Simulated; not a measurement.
Crystal: ScF3.

```xyz
4
Lattice="4.0125 0.0000 0.0000 0.0000 4.0125 0.0000 0.0000 0.0000 4.0125" Properties=species:S:1:pos:R:3 pbc="T T T"
Sc    0.0000    0.0000    0.0000
F     0.0000    0.0000    2.0062
F     0.0000    2.0062    0.0000
F     2.0062    0.0000    0.0000
```

```yaml
Program: an electronic-structure code
Task: single point
Functional: PBE
Potentials_or_basis: built-in PAW
Cutoff: "420 eV (not typed: the program's choice for these potentials)"
k_mesh: 7 × 7 × 7
Occupations: fermi-dirac, width 0.05 eV
Spin: no spin polarisation
```

On this cell: pressure 3.7 GPa; largest force zero by symmetry; band gap on the k mesh 6.37 eV, indirect (least direct gap 6.87 eV).

The same run follows on a disturbed copy (atoms moved at random, drawn with an rms of 0.05 Å):

```
CELL_PARAMETERS angstrom
4.01245 0.00000 0.00000
0.00000 4.01245 0.00000
0.00000 0.00000 4.01245
ATOMIC_POSITIONS crystal
Sc 0.99737 0.99597 0.00862
F 0.00060 0.00148 0.51843
F 0.01268 0.51267 0.00044
F 0.49794 0.00562 0.99442
```

What does the disturbed cell give?

The energy moves by +11.4 meV/atom; pressure 4.1 GPa; largest force 0.773 eV/Å; band gap on the k mesh 6.40 eV, indirect (least direct gap 6.90 eV).

Forces on the atoms (eV/Å):
```
Sc   0.018  0.627  0.360
F   -0.040  0.074 -0.663
F   -0.082 -0.756  0.138
F    0.104  0.056  0.165
```

Stress tensor (GPa, compression positive):
```
 3.65 -0.06  0.00
-0.06  4.52 -0.03
 0.00 -0.03  3.99
```

Caveats: odd divisions of the mesh miss points on the zone boundary, where band edges often lie, so the gap on the mesh can be too wide.

A k mesh can miss the band edges.

Timing: of two timed runs behind this (PBE single point; inputs of 4 atoms), the shorter needed 1.5 s of wall time and the longer 20 s, on one thread of Intel Xeon at 2.3 GHz. Launch command: `dft run input.yaml --threads 1 --pin off --max-ram 3584MiB --backend cpu --events-out ev --progress --plain --runs-dir out`. The hosts were shared with other jobs. The program was a development build.
